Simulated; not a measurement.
An input and the part of its output that reports the observables at the nuclei.

The cell is a Materials Project structure (computed, not necessarily an observed phase).

```yaml
crystal:
  lattice:
    - [3.61652051, -3.46948437, 0.0]
    - [3.61652051, 3.46948437, 0.0]
    - [-3.2754863071, 0.0, 6.4479900762]
  atoms:
    - { symbol: V, position: [0.48187795, 0.94700636, 0.46494394] }
    - { symbol: V, position: [0.94700636, 0.48187795, 0.96494394] }
    - { symbol: P, position: [0.13100671, 0.87706672, 0.75358781] }
    - { symbol: P, position: [0.87706672, 0.13100671, 0.25358781] }
    - { symbol: O, position: [0.16113029, 0.16886564, 0.92237562] }
    - { symbol: O, position: [0.84407353, 0.83263044, 0.58187038] }
    - { symbol: O, position: [0.83263044, 0.84407353, 0.08187038] }
    - { symbol: O, position: [0.16886564, 0.16113029, 0.42237562] }
    - { symbol: O, position: [0.64974283, 0.16156744, 0.35546227] }
    - { symbol: O, position: [0.85604498, 0.37069008, 0.16534254] }
    - { symbol: O, position: [0.37069008, 0.85604498, 0.66534254] }
    - { symbol: O, position: [0.16156744, 0.64974283, 0.85546227] }
    - { symbol: O, position: [0.35547281, 0.67335222, 0.26441744] }
    - { symbol: O, position: [0.67335222, 0.35547281, 0.76441744] }
kpoints:
  mp_grid: { grid: [5, 5, 4] }
scf:
  occupations: { method: fermi_dirac, width: 0.02 }
hamiltonian:
  xc: r2scan
  pseudopotentials: { kind: paw }
output:
  forces: true
  stress: true
  populations: true
  efg:
    quadrupole_moments_barn: { V: -0.052, O: -0.02558 }
    contact_densities: true
```

```sh
dft run input.yaml --threads 1 --pin off --max-ram 2560MiB --backend cpu --events-out ev --progress --plain --runs-dir out
```

Of the output, the block on the nuclei alone is shown; the set-up, the SCF iterations, energies, forces and stress are cut. One atom of each set with nearly equal values is shown.

```
--- PAW observables at the nuclei: V_zz in 10²¹ V/m², potentials from the cell's mean, atoms counted from 1 ---
  atom   1  V  V_zz =    -1.934847   η = 0.9137   by run symmetry: allowed   C_q = +2.4328 MHz
            electrostatic potential = -2683.833374 V   contact ρ = 65947.039063 e/Å³
  atom   3  P  V_zz =    -1.283861   η = 0.9242   by run symmetry: allowed
            electrostatic potential = -1488.193633 V   contact ρ = 15981.381820 e/Å³
  atom   5  O  V_zz =    +9.505624   η = 0.0193   by run symmetry: allowed   C_q = -5.8794 MHz
            electrostatic potential = -620.320431 V   contact ρ = 2151.441238 e/Å³
  atom   6  O  V_zz =    +9.771248   η = 0.0357   by run symmetry: allowed   C_q = -6.0437 MHz
            electrostatic potential = -620.407936 V   contact ρ = 2150.917969 e/Å³
  atom   9  O  V_zz =   +10.004137   η = 0.2728   by run symmetry: allowed   C_q = -6.1878 MHz
            electrostatic potential = -620.542831 V   contact ρ = 2151.193910 e/Å³
  atom  10  O  V_zz =   +10.219246   η = 0.2117   by run symmetry: allowed   C_q = -6.3208 MHz
            electrostatic potential = -620.572278 V   contact ρ = 2150.951054 e/Å³
  atom  13  O  V_zz =    +0.778836   η = 0.9944   by run symmetry: allowed   C_q = -0.4817 MHz
            electrostatic potential = -619.933277 V   contact ρ = 2157.127748 e/Å³
```

The largest force is 1.0 eV/Å, so the atoms aren't at the calculated equilibrium and relaxing them would move these values.

Time and hardware: a run of the calculation behind this (14 atoms in its input) needed 81 s of wall time on one thread of Arm Neoverse V2. The host was shared, and the program was a development build.
